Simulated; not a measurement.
Crystal: Ta2Se.

```
Ta Se
1.0
     3.37500    0.00000    0.00000
     0.00000    3.37500    0.00000
     0.00000    0.00000    9.83200
Ta Se
4 2
Direct
  0.00000 0.50000 0.92240
  0.50000 0.00000 0.07760
  0.00000 0.50000 0.24470
  0.50000 0.00000 0.75530
  0.00000 0.50000 0.63350
  0.50000 0.00000 0.36650
```

Base run:

| Quantity | Value |
| --- | --- |
| Program | unnamed code |
| Functional | r2SCAN |
| Potentials or basis | built-in PAW |
| Cutoff | 500 eV (not typed: the program's choice for these potentials) |
| k mesh | 8 × 8 × 3 |
| Occupations | fermi-dirac, width 0.05 eV |
| Spin | no spin polarisation |
| Hubbard terms | Ta d U = 5 eV |

Its results: band gap on the k mesh none (metal or under the smearing width); pressure 6.6 GPa; largest force 1.019 eV/Å.

Problem. The run is repeated on the same cell with these changes: hubbard terms from Ta d U = 5 eV to Ta d U = 1 eV. What comes out?

Solution. Band gap on the k mesh none (metal or under the smearing width); pressure 1.5 GPa; largest force 0.123 eV/Å.

Caveats: spin-orbit coupling is left out, which moves the levels of the heavy elements; U without spin polarisation on a metal has little footing; the PAW data sets come from PBE, with cores solved anew for the run's functional, which leaves a small shift of forces and pressure; forces of over 1 eV/Å show positions far from the minimum, so gaps and moduli don't describe the material at rest (some runs).

Cost: of two timed runs behind this (r2SCAN+U band structure; inputs of 6 atoms), the shorter took 49 s of wall time and the longer 54 s, on 2 threads of Arm Neoverse V1. Launch command: `dft run input.yaml --threads 2 --pin off --max-ram 5632MiB --backend cpu --events-out ev --progress --plain --runs-dir out`. The hosts were shared with other jobs. The program was a development build.
